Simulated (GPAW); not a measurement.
Crystal: HfN.

```
Hf N
1.0
     0.00000    2.25600    2.25600
     2.25600    0.00000    2.25600
     2.25600    2.25600    0.00000
Hf N
1 1
Direct
  0.00000 0.00000 0.00000
  0.50000 0.50000 0.50000
```

Program: GPAW 26.7.0. Alike in all runs: cell as given.

**Question.** Order these runs on this cell by their pressure, lowest first.
A. level RPBE; potentials or basis the program's PAW data sets (release 1.2.1) made for this functional, pw; spin off; k mesh 10 × 10 × 10; cutoff (eV) 800; smearing gaussian 0.1 eV; maxiter 150
B. level PBE+U; potentials or basis GPAW PAW data sets (gpaw-data 1.2.1), pw; spin off; U Hf d U = 8 eV; k mesh 8 × 8 × 8; cutoff (eV) 800; smearing fermi-dirac 0.05 eV; maxiter 150; band path GXWKGLUWLK,UX; band points 80
C. level LDA+U; potentials or basis the program's PAW data sets (release 1.2.1) made for this functional, pw; spin off; U Hf d U = 3 eV; k mesh 8 × 8 × 8; cutoff (eV) 650; smearing fermi-dirac 0.05 eV; maxiter 120
D. level PBE; potentials or basis GPAW PAW data sets (gpaw-data 1.2.1), pw; spin off; k mesh 10 × 10 × 10; cutoff (eV) 800; smearing gaussian 0.012 eV; maxiter 150
E. level r2SCAN; potentials or basis GPAW PAW data sets (gpaw-data 1.2.1), pw; spin SOC, no magnetisation; k mesh 7 × 7 × 7; cutoff (eV) 800; smearing fermi-dirac 0.05 eV; maxiter 150; band path GXWKGLUWLK,UX; band points 60; spin axis theta (degrees) 90; spin axis phi (degrees) 0

**Answer.** C (-0.4 GPa), E (3.5 GPa), D (6.7 GPa), A (12.0 GPa), B (42.2 GPa).

Caveats: U without spin polarisation on a metal has little footing (some runs); spin-orbit coupling was added after a scalar SCF, so levels and gaps hold it while energy, forces, pressure and moments don't (some runs); the PAW data sets were made with another functional, which shifts forces and pressure a little (some runs); the cutoff is short for stress and forces, so pressures can be off by a GPa or more (some runs); the pressure on the cell as given is tens of GPa (some runs).

Not every run made on this cell is shown here.

Wall time of the runs with 2 atoms in the input: LDA+U single point, 17 s; PBE single point, 18 s; RPBE single point, 25 s; PBE+U band structure, 39 s; r2SCAN band structure, 65 s. They ran on one thread of various Arm Neoverse processors. Each time covers all that its run computed. The hosts were shared, so the times are rough.
